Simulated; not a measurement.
A run of the program is set up as follows.

File input.yaml:

```yaml
crystal:
  lattice:
    - [-1.47266412, 1.47266412, 5.91195787]
    - [1.47266412, -1.47266412, 5.91195787]
    - [1.47266412, 1.47266412, -5.91195787]
  atoms:
    - { symbol: Ag, position: [0.0, 0.0, 0.0] }
    - { symbol: Ti, position: [0.67151062, 0.67151062, 0.0] }
    - { symbol: Ti, position: [0.32848938, 0.32848938, 0.0] }
hamiltonian:
  xc: pbesol
  pseudopotentials: { kind: paw_fr }
magnetization:
  noncollinear: true
  spin_orbit: true
kpoints:
  mp_grid: { grid: [13, 13, 13] }
  band_path:
    path:
      - [[0.0, 0.0, 0.0], [-0.5, 0.5, 0.0], [-0.5, 0.5, -0.0310252118], [-0.2655126059, 0.2655126059, -0.2655126059], [0.0, 0.0, 0.0], [0.5, 0.5, -0.5], [0.2655126059, 0.7344873941, -0.7344873941], [0.0, 0.5, -0.5], [-0.25, 0.75, -0.25], [0.0310252118, 0.9689747882, -0.5], [0.5, 0.5, -0.5]]
      - [[-0.5, 0.5, 0.0], [-0.25, 0.75, -0.25]]
    npoints: 14
scf:
  occupations: { method: fermi_dirac, width: 0.05 }
  n_extra_bands: 7
output:
  forces: true
  stress: true
  eigenvalues: true
  fatbands: false
```

Potentials or basis: built-in PAW.

Run with:

```bash
$ dft run input.yaml --threads 2 --pin off --max-ram 5632MiB --backend cpu --events-out ev --progress --plain --runs-dir out
```

**Question.** Estimate the pressure.

**Answer.** -3.5 GPa.

**Question.** What does it give for the largest force?

**Answer.** 0.008 eV/Å.

Stress tensor (GPa, compression positive):
```
-3.60  0.00  0.00
 0.00 -3.60  0.00
 0.00  0.00 -3.19
```

Caveat: the PAW data sets come from PBE, with cores solved anew for the run's functional, which leaves a small shift of forces and pressure.

Cost: a run of the PBEsol band structure with spin-orbit coupling behind this (3 atoms in its input) needed 1.9 min of wall time on 2 threads of Arm Neoverse V1, with a peak memory of 1 GiB. The host was shared, and the program was a development build.
